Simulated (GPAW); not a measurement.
# AlN (P6_3mc) in GPAW: settings compared, part 2 of 2

GPAW 26.7.0. Earlier steps stand in the parts before.

## (4) Relaxation of cell and atoms, PW91

File run.py:

```python
from ase.filters import FrechetCellFilter
from ase.io import read, write
from ase.optimize import FIRE
from gpaw import GPAW, PW, setup_paths

setup_paths.insert(0, '.')

atoms = read('AlN.xyz')

calc = GPAW(mode=PW(800),
            xc='GGA_X_PW91+GGA_C_PW91',
            kpts={'size': (7, 7, 4), 'gamma': True},
            occupations={'name': 'fermi-dirac', 'width': 0.05},
            nbands=18,
            convergence={'density': 1e-06, 'energy': 1e-06, 'eigenstates': 1e-10},
            maxiter=150,
            txt='gpaw.txt')
atoms.calc = calc
opt = FIRE(FrechetCellFilter(atoms), trajectory='relax.traj', logfile='-')
done = opt.run(fmax=0.05, steps=40)
calc.write('gs.gpw')
write('result.traj', atoms)
print('Converged:', done)
print('Cell:', atoms.cell.cellpar().round(4))
print('Volume:', round(atoms.get_volume(), 4))
print(atoms.get_scaled_positions().round(5))
```

File AlN.xyz:

```xyz
4
Lattice="3.1130000000 0.0000000000 0.0000000000 -1.5565000000 2.6959370820 0.0000000000 0.0000000000 0.0000000000 4.9810000000" Properties=species:S:1:pos:R:3 pbc="T T T"
Al     1.5565000002      0.8986456939      2.4905000000
Al    -0.0000000002      1.7972913881      0.0000000000
N      1.5565000002      0.8986456939      4.3832800000
N     -0.0000000002      1.7972913881      1.8927800000
```

Potentials or basis: PAW data sets generated in the run's folder for this functional, pw.

Started as:

```console
$ gpaw-setup -f GGA_X_PW91+GGA_C_PW91 Al N
$ OMP_NUM_THREADS=1 python run.py
```

gpaw.txt:

```text
__  _  _
 | _ |_)|_||  |
 |__||  | ||/\| - 26.7.0

Input parameters:
  mode=PW(ecut=800.0),
  convergence={'density': 1e-06, 'energy': 1e-06, 'eigenstates': 1e-10},
  kpts=MonkhorstPack(size=(7, 7, 4), gamma=True),
  maxiter=150,
  nbands=18,
  occupations=Occupations(name='fermi-dirac', width=0.05),
  xc=XC(name='GGA_X_PW91+GGA_C_PW91')

Diagonalizing LCAO Hamiltonian
Converting LCAO to pw mode

           N

           Al
        N

        Al

Atoms  # Å, Bohr magnetons
|   | symbol |         x |        y |        z |    initial magnetic moments |
|---|--------|-----------|----------|----------|-----------------------------|
| 0 |     Al |  1.556500 | 0.898646 | 2.490500 | ( 0.0000,  0.0000,  0.0000) |
| 1 |     Al | -0.000000 | 1.797291 | 0.000000 | ( 0.0000,  0.0000,  0.0000) |
| 2 |      N |  1.556500 | 0.898646 | 4.383280 | ( 0.0000,  0.0000,  0.0000) |
| 3 |      N | -0.000000 | 1.797291 | 1.892780 | ( 0.0000,  0.0000,  0.0000) |

Unit cell  # Å
| periodic |         x |        y |        z |  lengths |     angles |
|----------|-----------|----------|----------|----------|------------|
|      yes |  3.113000 | 0.000000 | 0.000000 | 3.113000 |  90.000000 |
|      yes | -1.556500 | 2.695937 | 0.000000 | 3.113000 |  90.000000 |
|      yes |  0.000000 | 0.000000 | 4.981000 | 4.981000 | 120.000000 |

Number of symmetries: 6
Symmetry operations  # r_c * U_cc + t_c -> r_c
|   | kind |            matrix            |
|---|------|------------------------------|
| 0 |  σ   |  1, 1, 0,  0,-1, 0,  0, 0, 1 |
| 1 |  E   |  1, 0, 0,  0, 1, 0,  0, 0, 1 |
| 2 |  C3  |  0, 1, 0, -1,-1, 0,  0, 0, 1 |
| 3 |  σ   |  0,-1, 0, -1, 0, 0,  0, 0, 1 |
| 4 |  σ   | -1, 0, 0,  1, 1, 0,  0, 0, 1 |
| 5 |  C3  | -1,-1, 0,  1, 0, 0,  0, 0, 1 |
[... 430 lines left out ...]
Stress tensor  # eV/Ang^3
|         x |         y |         z |
|-----------|-----------|-----------|
| -0.019008 | -0.000000 |  0.000000 |
| -0.000000 | -0.019008 |  0.000000 |
|  0.000000 |  0.000000 | -0.026354 |

Forces  # eV/Ang
|       x |       y |        z |
|---------|---------|----------|
| 0.00000 | 0.00000 | -0.08862 |  # Al   0
| 0.00000 | 0.00000 | -0.08859 |  # Al   1
| 0.00000 | 0.00000 |  0.09085 |  # N    2
| 0.00000 | 0.00000 |  0.09054 |  # N    3

Interpolating wave functions to new cell

           N

           Al
        N
[... 217 lines left out ...]
Stress tensor  # eV/Ang^3
|         x |         y |         z |
|-----------|-----------|-----------|
| -0.015827 |  0.000000 | -0.000000 |
|  0.000000 | -0.015827 |  0.000000 |
| -0.000000 |  0.000000 | -0.018337 |

Forces  # eV/Ang
|       x |       y |        z |
|---------|---------|----------|
| 0.00000 | 0.00000 | -0.02379 |  # Al   0
| 0.00000 | 0.00000 | -0.02379 |  # Al   1
| 0.00000 | 0.00000 |  0.02662 |  # N    2
| 0.00000 | 0.00000 |  0.02652 |  # N    3

Interpolating wave functions to new cell

           N

           Al
        N
[... 452 lines left out ...]
Gap: 4.083 eV
Transition (v -> c):
  (s=0, k=0, n=7, [0.00, 0.00, 0.00]) -> (s=0, k=0, n=8, [0.00, 0.00, 0.00])
No difference between direct/indirect transitions

Stress tensor  # eV/Ang^3
|         x |         y |        z |
|-----------|-----------|----------|
| -0.004565 |  0.000000 | 0.000000 |
|  0.000000 | -0.004565 | 0.000000 |
| -0.000000 |  0.000000 | 0.000111 |

Forces  # eV/Ang
|        x |       y |        z |
|----------|---------|----------|
|  0.00000 | 0.00000 |  0.08144 |  # Al   0
| -0.00000 | 0.00000 |  0.08143 |  # Al   1
| -0.00000 | 0.00000 | -0.07838 |  # N    2
|  0.00000 | 0.00000 | -0.07808 |  # N    3
[... 218 lines left out ...]
Gap: 4.035 eV
Transition (v -> c):
  (s=0, k=0, n=7, [0.00, 0.00, 0.00]) -> (s=0, k=0, n=8, [0.00, 0.00, 0.00])
No difference between direct/indirect transitions

Stress tensor  # eV/Ang^3
|        x |         y |        z |
|----------|-----------|----------|
| 0.002534 |  0.000000 | 0.000000 |
| 0.000000 |  0.002534 | 0.000000 |
| 0.000000 | -0.000000 | 0.006609 |

Forces  # eV/Ang
|        x |       y |        z |
|----------|---------|----------|
|  0.00000 | 0.00000 |  0.07938 |  # Al   0
| -0.00000 | 0.00000 |  0.07937 |  # Al   1
|  0.00000 | 0.00000 | -0.07667 |  # N    2
|  0.00000 | 0.00000 | -0.07641 |  # N    3
[... 455 lines left out ...]
Gap: 4.040 eV
Transition (v -> c):
  (s=0, k=0, n=7, [0.00, 0.00, 0.00]) -> (s=0, k=0, n=8, [0.00, 0.00, 0.00])
No difference between direct/indirect transitions

Stress tensor  # eV/Ang^3
|         x |        y |        z |
|-----------|----------|----------|
|  0.002587 | 0.000000 | 0.000000 |
| -0.000000 | 0.002587 | 0.000000 |
|  0.000000 | 0.000000 | 0.005621 |

Forces  # eV/Ang
|        x |       y |        z |
|----------|---------|----------|
|  0.00000 | 0.00000 |  0.06476 |  # Al   0
| -0.00000 | 0.00000 |  0.06475 |  # Al   1
|  0.00000 | 0.00000 | -0.06212 |  # N    2
|  0.00000 | 0.00000 | -0.06192 |  # N    3
[... 455 lines left out ...]
Gap: 4.052 eV
Transition (v -> c):
  (s=0, k=0, n=7, [0.00, 0.00, 0.00]) -> (s=0, k=0, n=8, [0.00, 0.00, 0.00])
No difference between direct/indirect transitions

Stress tensor  # eV/Ang^3
|        x |        y |         z |
|----------|----------|-----------|
| 0.002654 | 0.000000 |  0.000000 |
| 0.000000 | 0.002654 | -0.000000 |
| 0.000000 | 0.000000 |  0.003502 |

Forces  # eV/Ang
|        x |       y |        z |
|----------|---------|----------|
|  0.00000 | 0.00000 |  0.03401 |  # Al   0
|  0.00000 | 0.00000 |  0.03400 |  # Al   1
|  0.00000 | 0.00000 | -0.03154 |  # N    2
| -0.00000 | 0.00000 | -0.03144 |  # N    3

# Writing to gs.gpw (mode='')
```

stdout:

```text
Step          Energy          fmax
FIRE:    0      -29.950246        0.323062
FIRE:    1      -29.953004        0.275936
FIRE:    2      -29.956988        0.192685
FIRE:    3      -29.960805        0.116103
FIRE:    4      -29.962978        0.081970
FIRE:    5      -29.963824        0.080051
FIRE:    6      -29.963883        0.075038
FIRE:    7      -29.964018        0.065298
FIRE:    8      -29.964101        0.051427
FIRE:    9      -29.964237        0.037380
Converged: True
Cell: [  3.1333   3.1333   5.0208  90.      90.     120.    ]
Volume: 42.6896
[[0.66667 0.33333 0.499  ]
 [0.33333 0.66667 0.999  ]
 [0.66667 0.33333 0.88109]
 [0.33333 0.66667 0.38109]]
```

Results:

```yaml
Free_energy: -29.9642 eV
Relaxed_volume: 10.67 Å³/atom
Relaxed_cell: a = 3.133 Å, b = 3.133 Å, c = 5.021 Å, α = 90.00°, β = 90.00°, γ = 120.00°
Space_group_after_relaxing_to_0.05_Å: P6_3mc (No. 186)
Energy_gained_by_relaxing: 3.5 meV/atom
Ionic_steps: 10
Pressure_after_relaxing: -0.5 GPa
Largest_force_after_relaxing: 0.034 eV/Å
Band_gap_on_the_k_mesh: 4.05 eV, direct
```

Forces in eV/Å, atoms in the order of the input:
```
Al   0.000  0.000  0.034
Al   0.000  0.000  0.034
N    0.000  0.000 -0.032
N    0.000  0.000 -0.031
```

Stress tensor (GPa, compression positive):
```
-0.43  0.00  0.00
 0.00 -0.43  0.00
 0.00  0.00 -0.56
```

Step by step:
| step | energy change (eV) | largest force (eV/Å) | pressure (GPa) | volume (Å³) |
| --- | --- | --- | --- | --- |
| 1 | 0.0000 | 0.1303 | 3.85 | 41.80 |
| 2 | -0.0028 | 0.0908 | 3.44 | 41.88 |
| 3 | -0.0067 | 0.0266 | 2.67 | 42.03 |
| 4 | -0.0106 | 0.0418 | 1.65 | 42.24 |
| 5 | -0.0127 | 0.0814 | 0.48 | 42.48 |
| 6 | -0.0136 | 0.0794 | -0.62 | 42.72 |
| 7 | -0.0136 | 0.0744 | -0.61 | 42.72 |
| 8 | -0.0138 | 0.0648 | -0.58 | 42.71 |
| 9 | -0.0139 | 0.0510 | -0.53 | 42.70 |
| 10 | -0.0140 | 0.0340 | -0.47 | 42.69 |

Final structure:
```
Al N
1.0
     3.13334    0.00000    0.00000
    -1.56667    2.71356    0.00000
     0.00000    0.00000    5.02083
Al N
2 2
Direct
  0.66667 0.33333 0.49900
  0.33333 0.66667 0.99900
  0.66667 0.33333 0.88109
  0.33333 0.66667 0.38109
```

Levels at points of the mesh, in eV from the valence-band top:
```
           k point  band 4  band 5  band 6  band 7  band 8  band 9  band 10  band 11  band 12  band 13
(0.00, 0.00, 0.00)   -0.86   -0.86   -0.22   -0.22    0.00    4.05     6.50    10.45    11.00    11.00
(0.00, 0.00, 0.50)   -3.29   -0.55   -0.55   -0.55   -0.55    6.31     6.31    10.16    10.16    11.32
```

Caveat: the real-space grid changes only in steps as the cell moves. Zero-point motion and thermal expansion aren't in these numbers.

## (5) Relaxation of cell and atoms, revPBE

File run.py:

```python
from ase import Atoms
from ase.filters import FrechetCellFilter
from ase.io import write
from ase.optimize import LBFGS
from gpaw import GPAW, PW

atoms = Atoms(['Al', 'Al', 'N', 'N'],
              cell=[[3.113, 0.0, 0.0],
                    [-1.5565, 2.695937082, 0.0],
                    [0.0, 0.0, 4.981]],
              scaled_positions=[[0.6666666667, 0.3333333333, 0.5],
                                [0.3333333333, 0.6666666667, 0.0],
                                [0.6666666667, 0.3333333333, 0.88],
                                [0.3333333333, 0.6666666667, 0.38]],
              pbc=True)

calc = GPAW(mode=PW(800),
            xc='revPBE',
            kpts={'size': (7, 7, 4), 'gamma': True},
            occupations={'name': 'fermi-dirac', 'width': 0.05},
            nbands=18,
            convergence={'density': 1e-06, 'energy': 1e-06, 'eigenstates': 1e-10},
            maxiter=150,
            txt='gpaw.txt')
atoms.calc = calc
opt = LBFGS(FrechetCellFilter(atoms), trajectory='relax.traj', logfile='-')
done = opt.run(fmax=0.02, steps=60)
calc.write('gs.gpw')
write('result.traj', atoms)
print('Converged:', done)
print('Cell:', atoms.cell.cellpar().round(4))
print('Volume:', round(atoms.get_volume(), 4))
print(atoms.get_scaled_positions().round(5))
```

Potentials or basis: the program's PAW data sets (release 1.2.1) made for this functional, pw.

Started as:

```console
$ OMP_NUM_THREADS=1 python run.py
```

Results (log left out):

```
Free energy                            : -28.4313 eV
Relaxed volume                         : 10.84 Å³/atom
Relaxed cell                           : a = 3.150 Å, b = 3.150 Å, c = 5.045 Å, α = 90.00°, β = 90.00°, γ = 120.00°
Space group after relaxing (to 0.05 Å) : P6_3mc (No. 186)
Energy gained by relaxing              : 10.6 meV/atom
Ionic steps                            : 6
Pressure after relaxing                : -0.1 GPa
Largest force after relaxing           : 0.005 eV/Å
Band gap on the k mesh                 : 3.90 eV, direct
```

Forces on the atoms (eV/Å):
```
Al   0.000  0.000  0.005
Al   0.000  0.000  0.005
N    0.000  0.000 -0.005
N    0.000  0.000 -0.005
```

Stress tensor (GPa, compression positive):
```
-0.14  0.00  0.00
 0.00 -0.14  0.00
 0.00  0.00  0.11
```

Step by step:
```csv
step,energy change (eV),largest force (eV/Å),pressure (GPa),volume (Å³)
1,0.0000,0.1404,7.46,41.80
2,-0.0111,0.0777,6.31,42.02
3,-0.0397,0.1088,1.03,43.12
4,-0.0413,0.0860,0.36,43.27
5,-0.0423,0.0268,-0.10,43.38
6,-0.0424,0.0052,-0.05,43.37
```

Final structure:
```
Al N
1.0
     3.15044    0.00000    0.00000
    -1.57522    2.72836    0.00000
     0.00000    0.00000    5.04526
Al N
2 2
Direct
  0.66667 0.33333 0.49912
  0.33333 0.66667 0.99912
  0.66667 0.33333 0.88090
  0.33333 0.66667 0.38089
```

Levels at points of the mesh, in eV from the valence-band top:
| k point | band 6 | band 7 | band 8 | band 9 | band 10 | band 11 |
| --- | --- | --- | --- | --- | --- | --- |
| (0.00, 0.00, 0.00) | -0.21 | -0.21 | 0.00 | 3.90 | 6.40 | 10.36 |
| (0.00, 0.00, 0.50) | -0.54 | -0.54 | -0.54 | 6.18 | 6.18 | 10.09 |

Caveat: the real-space grid changes only in steps as the cell moves. Zero-point motion and thermal expansion aren't in these numbers.

## (6) The runs side by side

| task | level | potentials or basis | cell | k mesh | cutoff (eV) | maxiter | optimizer | fmax | max steps | other keys | gap on the mesh (eV) | pressure (GPa) | relaxed volume (Å³/atom) | largest force (eV/Å) |
| --- | --- | --- | --- | --- | --- | --- | --- | --- | --- | --- | --- | --- | --- | --- |
| single point | PBE | GPAW PAW data sets (gpaw-data 1.2.1), pw | as given | 8 × 8 × 5 | 600 | 120 | - | - | - | - | 4.20 | -1.6 | - | 0.13 |
| single point | PBE | GPAW PAW data sets (gpaw-data 1.2.1), pw | as given | 7 × 7 × 4 | 800 | 60 | - | - | - | several, not listed | 4.23 | 4.6 | - | 0.13 |
| relaxation of cell and atoms | PW91 | PAW data sets generated in the run's folder for this functional, pw | relaxed | 7 × 7 × 4 | 800 | 150 | FIRE | 0.05 eV/Å | 40 | - | 4.05 | -0.5 | 10.67 | 0.03 |
| relaxation of cell and atoms | revPBE | the program's PAW data sets (release 1.2.1) made for this functional, pw | relaxed | 7 × 7 × 4 | 800 | 150 | LBFGS | 0.02 eV/Å | 60 | - | 3.90 | -0.1 | 10.84 | 0.01 |

Alike in all rows: no spin polarisation; smearing fermi-dirac 0.05 eV.

Caveats: the real-space grid changes only in steps as the cell moves (some runs); the cutoff is short for stress and forces, so pressures can be off by a GPa or more (some runs).

Absolute energies hang on the potentials; compare differences alone.

## (7) Comparison with measurements

Step 2. Measured gap of AlN: 6.034 eV (an exciton energy, a little under the gap; 10 K; quoted in “Self-assembly of well-separated AlN nanowires directly on sputtered metallic TiN films”, 2019, arxiv:1910.07391). This calculation gives 4.20 eV (-1.84 eV). 2 values of this kind are on record (6.034 to 6.0343 eV); this one was drawn at random. The value is that of PBE, without temperature or zero-point motion. Semilocal functionals fall short of measured gaps as a rule.
